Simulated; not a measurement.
The system is ScAs.

```xyz
2
Lattice="0.0000 2.7320 2.7320 2.7320 0.0000 2.7320 2.7320 2.7320 0.0000" Properties=species:S:1:pos:R:3 pbc="T T T"
As    2.7320    2.7320    2.7320
Sc    0.0000    0.0000    0.0000
```

* Program: an electronic-structure code
* Task: relaxation of cell and atoms
* Functional: PBE
* Dispersion: D4
* Potentials or basis: built-in PAW
* Cutoff: 420 eV (not typed: the program's choice for these potentials)
* k mesh: 8 × 8 × 8
* Occupations: fermi-dirac, width 0.05 eV
* Spin: no spin polarisation

At the start: volume 20.39 Å³/atom.

Q: Where does the relaxation end?

A: It ends after 4 steps and the volume is 19.95 Å³/atom (-2.2 %); space group Fm-3m (No. 225, to 0.05 Å).

Step by step:
```csv
step,energy change (eV),largest force (eV/Å),volume (Å³)
1,0.0000,0.0000,40.78
2,-0.0029,0.0000,39.24
3,-0.0058,0.0000,39.90
4,-0.0057,0.0000,39.90
```

Final structure:
```xyz
2
Lattice="0.0000 2.7121 2.7121 2.7121 0.0000 2.7121 2.7121 2.7121 0.0000" Properties=species:S:1:pos:R:3 pbc="T T T"
As    2.7121    2.7121    2.7121
Sc    0.0000    0.0000    0.0000
```

Caveat: the plane-wave basis is chosen anew once the cell has moved, so the energies of steps on either side of that aren't comparable.

Cost: the PBE+D4 cell relaxation behind this (2 atoms in its input) took 1.5 s of wall time on 2 threads of AMD EPYC 9R45 (Zen 5), with a peak memory of 0.4 GiB. Command: `dft run input.yaml --threads 2 --pin off --max-ram 5632MiB --backend cpu --events-out ev --progress --plain --runs-dir out`. The host was shared with other jobs. The program was a development build.
